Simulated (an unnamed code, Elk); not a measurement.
## YAs: a sweep of one setting

```
Y As
1.0
     0.00000    2.89300    2.89300
     2.89300    0.00000    2.89300
     2.89300    2.89300    0.00000
Y As
1 1
Cartesian
  0.0000 0.0000 0.0000
  2.8930 2.8930 2.8930
```

Atom numbers follow the list: Y1, As2.

The cell is COD entry 9008767, as deposited and not checked against the literature; nothing was relaxed.

Sphere radii of the base run: Y 2.60, As 2.40 bohr.

Computed with DFT, PBE, all-electron APW+lo, Dirac cores, scalar-relativistic bands (Elk 11.2.3 with local patches).

Sampling and basis: a Γ-centred 10×10×10 k mesh, Fermi–Dirac smearing of 0.0544 eV, R·Kmax = 8 on the mean sphere radius, lmax = 10, no spin polarisation; the unnamed code's LAPW agrees with Elk's plain run of this crystal in finding no gap (where the two part, Elk's levels and gaps are left out). One setting is then changed at a time.

```json
{"basis extension": "as above (base)", "free energy less the base's (meV/atom)": "0.0", "Y1 1s below the Fermi level (eV)": "16854.78", "charge in the sphere of Y1 (e)": "36.791", "loops": "17", "basis size at Γ": "202"}
{"basis extension": "nxlo = 1", "free energy less the base's (meV/atom)": "-3.4", "Y1 1s below the Fermi level (eV)": "16854.78", "charge in the sphere of Y1 (e)": "36.791", "loops": "17", "basis size at Γ": "216"}
{"basis extension": "conduction local orbitals added", "free energy less the base's (meV/atom)": "-2.3", "Y1 1s below the Fermi level (eV)": "16854.78", "charge in the sphere of Y1 (e)": "36.791", "loops": "17", "basis size at Γ": "325"}
{"basis extension": "nxoapwlo = 1 (LAPW in place of APW)", "free energy less the base's (meV/atom)": "5.3", "Y1 1s below the Fermi level (eV)": "16854.81", "charge in the sphere of Y1 (e)": "36.790", "loops": "17", "basis size at Γ": "202"}
{"basis extension": "nxlo = 2 with conduction local orbitals", "free energy less the base's (meV/atom)": "-5.0", "Y1 1s below the Fermi level (eV)": "16854.78", "charge in the sphere of Y1 (e)": "36.791", "loops": "17", "basis size at Γ": "357"}
{"basis extension": "linearisation energies follow the Fermi level", "free energy less the base's (meV/atom)": "-0.2", "Y1 1s below the Fermi level (eV)": "16854.78", "charge in the sphere of Y1 (e)": "36.791", "loops": "19", "basis size at Γ": "202"}
```

Wall times with 2 atoms in the input: unnamed code, 32 s, on one thread of Arm Neoverse V2 (where recorded). Some hosts were shared with other jobs. The unnamed code was a development build.
